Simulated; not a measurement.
A 4-atom cell of ZnSnP2 (P-4m2) from a materials database (r2SCAN geometry), in the program:

```
Zn Sn P
1.0
     4.00522    0.00000    0.00000
     0.00000    4.00522    0.00000
     0.00000    0.00000    5.62996
Zn Sn P
1 1 2
Direct
  0.00000 0.00000 0.00000
  0.50000 0.50000 0.50000
  0.00000 0.50000 0.22692
  0.50000 0.00000 0.77308
```

G0W0@PBE with 339 empty bands, a screening cutoff of 140 eV and a 4×4×2 mesh (PAW, contour deformation) gives 1.024 eV over the mesh points, from a PBE gap of 0.556 eV; it sums over 357 bands with 343 plane waves in the screening and a wave cutoff of 420 eV. G0W0 here is at a finite number of bands, screening cutoff and k mesh, not at the basis limit. Calculated for a static, non-magnetic cell.

Question: Estimate the gap with empty bands 624, screening cutoff 210 eV.

Answer: 1.011 eV (-0.013 eV), from a Kohn-Sham gap of 0.556 eV.

Question: Another run gave a Kohn-Sham gap of 0.551 eV and a G0W0 gap of 1.018 eV, summing over 361 bands with 343 plane waves in the screening and a wave cutoff of 1143 eV. What was changed?

Answer: Potentials of the kind norm-conserving. The wave cutoff gives it away.

Question: Another run gave a Kohn-Sham gap of 0.556 eV and a G0W0 gap of 1.048 eV, summing over 164 bands with 137 plane waves in the screening and a wave cutoff of 420 eV. What was changed?

Answer: Empty bands 146, screening cutoff 80 eV. The counts of bands and plane waves show it.

Question: Estimate the gap with starting point HSE06.

Answer: 1.433 eV (+0.409 eV), from a Kohn-Sham gap of 1.315 eV.

Spin-orbit coupling is left out, which matters wherever the heavy atoms make up the band edges.

With a shallow d shell on the cation, G0W0 converges slowly in bands and cutoff, so these values are in doubt.

Run times: 5 timed runs behind this (inputs of 4 atoms) needed 17 s to 4.5 min of wall time each (median 2.9 min), on 4 threads of AMD EPYC 7R43 (Zen 3). Launch command: `dft run input.yaml --threads 4 --pin off --max-ram 5529MiB --backend cpu --events-out ev --progress --plain --runs-dir out`. The hosts were shared, and the program was a development build.
